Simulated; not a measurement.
## Polymorphs and borrowed structures of K2TiCl6

K2TiCl6 was placed in 4 structures, taken from a database of computed structures, borrowed from other compounds or built from prototypes, and relaxed with PBEsol and then r2SCAN+rVV10 in a plane-wave code, symmetry kept. Energies are static, from a final single point; gaps are the least over its mesh and special points. Computed values for non-magnetic cells; some structures come from databases, others from prototypes and may be hypothetical.

| start | ends in | volume (Å³/atom) | energy, r2SCAN+rVV10 (meV/atom) | gap, r2SCAN+rVV10 (eV) | shaken (PBEsol) |
| --- | --- | --- | --- | --- | --- |
| Li2ZrF6 type (No. 162) | P-31m | 28.91 | 99 | 2.54 | not tested |
| V2CuO6 type (No. 2) | C2/m | 25.01 | 18 | 2.33 | not tested |
| K2CoF6 type (No. 139) | Fm-3m | 25.26 | 0 | 2.34 | not tested |
| database cell Fm-3m (9 atoms) | Fm-3m | 25.25 | 0 | 2.34 | not tested |

Energies count from the lowest cell; the last column tells what a randomly displaced small cell does when relaxed without symmetry, which tests only the distortions that fit it.

Of the symmetric cells the lowest is the one started from database cell Fm-3m (9 atoms), which ends in Fm-3m (No. 225), 18 meV an atom below the next (V2CuO6 type (No. 2)). Other structures, not tried here, could lie lower.

The start from K2CoF6 type (No. 139) relaxes into the same structure as database cell Fm-3m (9 atoms).

The cells in order of energy (the first three):
- database cell Fm-3m (9 atoms): Fm-3m, 25.25 Å³ an atom. Around K lie 12 Cl at 3.43 Å; around Ti lie 6 Cl at 2.34 Å; around Cl lie 1 Ti at 2.34 Å and 4 K at 3.43 Å.
- V2CuO6 type (No. 2): C2/m, 25.01 Å³ an atom. K is surrounded by 12 Cl at 3.32–3.62 Å; Ti is surrounded by 6 Cl at 2.34 Å; Cl is surrounded by 1 Ti at 2.34 Å and 4 K at 3.32–3.62 Å; Cl is surrounded by 1 Ti at 2.34 Å and 4 K at 3.39–3.49 Å.
- Li2ZrF6 type (No. 162): P-31m, 28.91 Å³ an atom. Around K lie 6 Cl at 3.09 Å; around Ti lie 6 Cl at 2.35 Å; around Cl lie 1 Ti at 2.35 Å and 2 K at 3.09 Å.

The lowest symmetric cell:
```xyz
9
Lattice="0.0000 4.8435 4.8435 4.8435 0.0000 4.8435 4.8435 4.8435 0.0000" Properties=species:S:1:pos:R:3 pbc="T T T"
K     2.4217    2.4217    2.4217
K     7.2652    7.2652    7.2652
Ti    0.0000    0.0000    0.0000
Cl    4.8435    7.3455    4.8435
Cl    4.8435    4.8435    2.3415
Cl    4.8435    4.8435    7.3455
Cl    4.8435    2.3415    4.8435
Cl    7.3455    4.8435    4.8435
Cl    2.3415    4.8435    4.8435
```

Wall time of the runs with 9 atoms in the input: r2SCAN+rVV10 single point (4 runs), 9.5 to 54 s each; PBEsol relaxation (4 runs), 4.3 s to 5.3 min each; r2SCAN+rVV10 relaxation (4 runs), 21 s to 6.2 min each. They ran on 4 threads of various Arm Neoverse and Intel Xeon processors. Launch command: `dft run input.yaml --threads 4 --pin off --max-ram 4608MiB --backend cpu --events-out ev --progress --plain --runs-dir out`. This isn't a like-for-like benchmark. The hosts were shared, so the times are rough. The program was a development build.
